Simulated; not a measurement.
Runs of the program on ZnSe (Stilleite). The structure is cubic, space group F-43m (No. 216). Conventional cell: a = 5.668 Å, b = 5.668 Å, c = 5.668 Å, α = 90.00°, β = 90.00°, γ = 90.00°. Se (site symmetry -43m) has 4 Zn at 2.45 Å as nearest neighbours. Around Zn (site symmetry -43m) lie 4 Se at 2.45 Å.

```tsv
task	level	potentials or basis	spin	cell	k mesh	cutoff (eV)	smearing	driver	points for each segment of the path	md	temperature	timestep	other keys	mesh quality	gap on the mesh (eV)	pressure (GPa)	moment (μB)	largest force (eV/Å)
density of states	revPBE+D4	built-in PAW	SOC, no magnetisation	atoms moved at random, drawn with an rms of 0.02 Å	6 × 6 × 6	420	fermi-dirac 0.05 eV	chain	-	-	-	-	-	not flagged	1.27	-0.7	-	0.12
band structure	rPW86-PBE+rVV10	built-in PAW	off	as given	8 × 8 × 8	420	methfessel-paxton 0.15 eV	chain	14	-	-	-	-	not flagged	1.03	2.7	-	-
single point	HSE06	built-in PAW	SOC, no magnetisation	as given	4 × 4 × 4	420	fermi-dirac 0.05 eV	-	-	-	-	-	-	coarse	(b)	1.5	-	-
band structure	rPW86-PBE+rVV10	built-in PAW	off	as given	8 × 8 × 8	420	methfessel-paxton 0.15 eV	-	14	-	-	-	-	not flagged	1.03	2.7	-	-
electrostatic potential	BLYP+d3bjatm	built-in PAW	non-collinear, program default start, SOC	as given	10 × 10 × 10	420	tetrahedron	chain	-	-	-	-	kpoints.mp_grid.grid = 10 × 10 × 10; hamiltonian.dispersion = d3bjatm	not flagged	1.11	-0.1	0.00	-
atomic charges	BPBE+D3(BJ)+ATM	built-in PAW earlier set	non-collinear, ferromagnetic start	atoms moved at random, drawn with an rms of 0.1 Å	6 × 6 × 6	660	gaussian 0.05 eV	chain	-	-	-	-	-	not flagged	1.15	-2.2	0.00	1.16
electron localisation function	LDA	built-in PAW	SOC, no magnetisation	volume scaled by 1.25	8 × 8 × 8	420	gaussian 0.025 eV	chain	-	-	-	-	-	not flagged	0.11	(a)	-	-
```

Question: Fill in the values left out.

Answer: (a) -10.5; (b) 2.30.

Caveats: some runs use coarse meshes; the potentials were made for another functional, which shifts forces and pressure (some runs); the PAW data sets come from PBE, with cores solved anew for the run's functional, which leaves a small shift of forces and pressure (some runs); the thresholds are loose for stress (some runs); with tetrahedron occupations forces and stress needn't match the slope of the energy (some runs); the dispersion damping was fitted for another functional or another form of the correction (some runs); the starting moments weren't kept (some runs).

A k mesh can miss the band edges, and rows without SOC leave out spin-orbit coupling on Se.

The runs don't all hold the same shells in valence.

Run times: 7 timed runs behind this (inputs of 2 atoms) took 4.4 to 71 s of wall time each (median 15 s), on 2 threads of Arm Neoverse V1. Among them: HSE06 single point with spin-orbit coupling, 68 s. The hosts were shared with other jobs. The program was a development build.
